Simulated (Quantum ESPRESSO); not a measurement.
# MgO2 (Pa-3) in Quantum ESPRESSO: equation of state, part 2 of 2

Quantum ESPRESSO 7.5. Earlier steps stand in the parts before.

### 6 Single point, PBE, 9.57 Å³/atom

Contents of pw.in:

```
&CONTROL
  calculation = 'scf'
  prefix = 'pwscf'
  outdir = './tmp'
  pseudo_dir = './pseudo'
  tprnfor = .true.
  tstress = .true.
  disk_io = 'nowf'
/
&SYSTEM
  ibrav = 0
  nat = 12
  ntyp = 2
  ecutwfc = 55
  ecutrho = 440
  nbnd = 38
  occupations = 'smearing'
  smearing = 'fd'
  degauss = 0.00367493
/
&ELECTRONS
  conv_thr = 2.4d-09
  electron_maxstep = 120
  mixing_beta = 0.5
/
ATOMIC_SPECIES
Mg    24.3050 Mg.pbe-n-kjpaw_psl.0.3.0.UPF
O     15.9990 O.pbe-n-kjpaw_psl.0.1.UPF
CELL_PARAMETERS angstrom
   4.8605909680    0.0000000000    0.0000000000
   0.0000000000    4.8605909680    0.0000000000
   0.0000000000    0.0000000000    4.8605909680
ATOMIC_POSITIONS crystal
Mg     0.0000000000    0.0000000000    0.0000000000
Mg     0.5000000000    0.0000000000    0.5000000000
Mg     0.5000000000    0.5000000000    0.0000000000
Mg     0.0000000000    0.5000000000    0.5000000000
O      0.5894244400    0.9105755600    0.0894244400
O      0.9105755600    0.0894244400    0.5894244400
O      0.0894244400    0.5894244400    0.9105755600
O      0.4105755600    0.4105755600    0.4105755600
O      0.5894244400    0.5894244400    0.5894244400
O      0.9105755600    0.4105755600    0.0894244400
O      0.0894244400    0.9105755600    0.4105755600
O      0.4105755600    0.0894244400    0.9105755600
K_POINTS automatic
6 6 6 0 0 0
```

Potentials or basis: SSSP 1.3 efficiency PBE.

Started as:

```console
$ OMP_NUM_THREADS=1 mpirun -n 2 pw.x -nk 2 -in pw.in > pw.out
```

pw.out:

```text
This program is part of the open-source Quantum ESPRESSO suite
     for quantum simulation of materials; please cite
         "P. Giannozzi et al., J. Phys.:Condens. Matter 21 395502 (2009);
         "P. Giannozzi et al., J. Phys.:Condens. Matter 29 465901 (2017);
         "P. Giannozzi et al., J. Chem. Phys. 152 154105 (2020);
     in publications or presentations arising from this work. More details at

     file Mg.pbe-n-kjpaw_psl.0.3.0.UPF: wavefunction(s)  3S renormalized
     file O.pbe-n-kjpaw_psl.0.1.UPF: wavefunction(s)  2P renormalized
     Message from routine setup:
     using ibrav=0 with symmetry is DISCOURAGED, use correct ibrav instead

     K-points division:     npool     =       2
     Subspace diagonalization in iterative solution of the eigenvalue problem:
     a serial algorithm will be used

     G-vector sticks info
     --------------------
     sticks:   dense  smooth     PW     G-vecs:    dense   smooth      PW
     Sum        2957    1481    437               120713    42931    6763

     Using Slab Decomposition

     bravais-lattice index     =            0
     lattice parameter (alat)  =       9.1852  a.u.
     unit-cell volume          =     774.9324 (a.u.)^3
     number of atoms/cell      =           12
     number of atomic types    =            2
     number of electrons       =        56.00
[... 350 lines left out ...]
     1.1898   1.1898   1.7844   1.7844   4.3129   4.3129   4.5908   4.5908
     4.6490   4.6490   4.8256   4.8256   9.1843   9.1843   9.4474   9.4474
    14.1605  14.1605  15.3056  15.3056  16.7852  16.7852

          k =-0.1667-0.5000 0.3333 (  5352 PWs)   bands (ev):

   -15.2522 -15.2522 -15.0670 -15.0670  -9.5453  -9.5453  -9.4717  -9.4717
    -0.9875  -0.9875  -0.5201  -0.5201   0.3865   0.3865   1.0154   1.0154
     1.4026   1.4026   1.8486   1.8486   4.3400   4.3400   4.5542   4.5542
     4.6740   4.6740   4.7815   4.7815   9.2433   9.2433   9.4946   9.4946
    14.1907  14.1907  15.2054  15.2054  16.5899  16.5900

     the Fermi energy is     7.1300 ev

!    total energy              =    -468.14265003 Ry
     total all-electron energy =     -2807.134624 Ry
     estimated scf accuracy    <          8.8E-11 Ry
     smearing contrib. (-TS)   =       0.00000000 Ry
     internal energy E=F+TS    =    -468.14265003 Ry

     The total energy is F=E-TS. E is the sum of the following terms:
     one-electron contribution =     -89.53397092 Ry
     hartree contribution      =      81.19343126 Ry
     xc contribution           =     -66.39954579 Ry
     ewald contribution        =    -192.07263582 Ry
     one-center paw contrib.   =    -201.32992875 Ry

     convergence has been achieved in   9 iterations

     Forces acting on atoms (cartesian axes, Ry/au):

     atom    1 type  1   force =     0.00000000    0.00000000   -0.00000000
     atom    2 type  1   force =     0.00000000   -0.00000000    0.00000000
     atom    3 type  1   force =     0.00000000   -0.00000000   -0.00000000
     atom    4 type  1   force =    -0.00000000   -0.00000000   -0.00000000
     atom    5 type  2   force =    -0.00343241    0.00343241   -0.00343241
     atom    6 type  2   force =     0.00343241   -0.00343241   -0.00343241
     atom    7 type  2   force =    -0.00343241   -0.00343241    0.00343241
     atom    8 type  2   force =     0.00343241    0.00343241    0.00343241
     atom    9 type  2   force =    -0.00343241   -0.00343241   -0.00343241
     atom   10 type  2   force =     0.00343241    0.00343241   -0.00343241
     atom   11 type  2   force =    -0.00343241    0.00343241    0.00343241
     atom   12 type  2   force =     0.00343241   -0.00343241    0.00343241

     Total force =     0.016815     Total SCF correction =     0.000015

     Computing stress (Cartesian axis) and pressure

          total   stress  (Ry/bohr**3)                   (kbar)     P=       20.62
   0.00014020   0.00000000   0.00000000           20.62        0.00        0.00
   0.00000000   0.00014020   0.00000000            0.00       20.62        0.00
   0.00000000   0.00000000   0.00014020            0.00        0.00       20.62

=------------------------------------------------------------------------------=
   JOB DONE.
=------------------------------------------------------------------------------=
```

It took 52 s on 2 MPI ranks of Arm Neoverse V2, shared host; peak memory 0.38 GiB.

Results:

```yaml
Free_energy: -6369.4052 eV
Pressure: 2.1 GPa
Largest_force: 0.153 eV/Å
Band_gap_on_the_k_mesh: 3.85 eV, indirect (least direct gap 3.97 eV)
```

### 7 Single point, PBE, 9.76 Å³/atom

Changes to pw.in since step 6:

```diff
@@ -29,5 +29,5 @@
 CELL_PARAMETERS angstrom
-   4.8605909680    0.0000000000    0.0000000000
-   0.0000000000    4.8605909680    0.0000000000
-   0.0000000000    0.0000000000    4.8605909680
+   4.8921541314    0.0000000000    0.0000000000
+   0.0000000000    4.8921541314    0.0000000000
+   0.0000000000    0.0000000000    4.8921541314
 ATOMIC_POSITIONS crystal
```

Started as:

```console
$ OMP_NUM_THREADS=1 mpirun -n 2 pw.x -nk 2 -in pw.in > pw.out
```

It took 50 s on 2 MPI ranks of Arm Neoverse V2, shared host; peak memory 0.4 GiB.

Results (log left out):

```
Free energy            : -6369.4175 eV
Pressure               : -0.7 GPa
Largest force          : 0.267 eV/Å
Band gap on the k mesh : 3.75 eV, indirect (least direct gap 3.86 eV)
```

### 8 Single point, PBE, 9.94 Å³/atom

Changes to pw.in since step 7:

```diff
@@ -29,5 +29,5 @@
 CELL_PARAMETERS angstrom
-   4.8921541314    0.0000000000    0.0000000000
-   0.0000000000    4.8921541314    0.0000000000
-   0.0000000000    0.0000000000    4.8921541314
+   4.9233151889    0.0000000000    0.0000000000
+   0.0000000000    4.9233151889    0.0000000000
+   0.0000000000    0.0000000000    4.9233151889
 ATOMIC_POSITIONS crystal
```

Started as:

```console
$ OMP_NUM_THREADS=1 mpirun -n 2 pw.x -nk 2 -in pw.in > pw.out
```

Run time: 52 s. Hardware: 2 MPI ranks of Arm Neoverse V2, shared host; peak memory 0.4 GiB.

Results (log left out):

```
Free energy            : -6369.3923 eV
Pressure               : -3.3 GPa
Largest force          : 0.374 eV/Å
Band gap on the k mesh : 3.64 eV, indirect (least direct gap 3.75 eV)
```

### 9 Equation of state, PBE

Potentials or basis: SSSP 1.3 efficiency PBE.

This step only gathers the single runs of the series.

What came out:

```
Equilibrium volume                        : 9.72 Å³/atom
Bulk modulus at fixed shape and positions : 140 GPa
Pressure derivative of the bulk modulus   : 4.2
```

Energy against volume, from the lowest point:
```csv
volume (Å³/atom),energy (meV/atom)
8.819,43.44
9.007,26.27
9.194,13.77
9.382,5.49
9.569,1.02
9.757,0.00
9.945,2.10
```

Caveat: the cell was scaled at fixed shape and fractional positions, which overstates the stiffness of a crystal with free parameters, most of all of layers and chains.
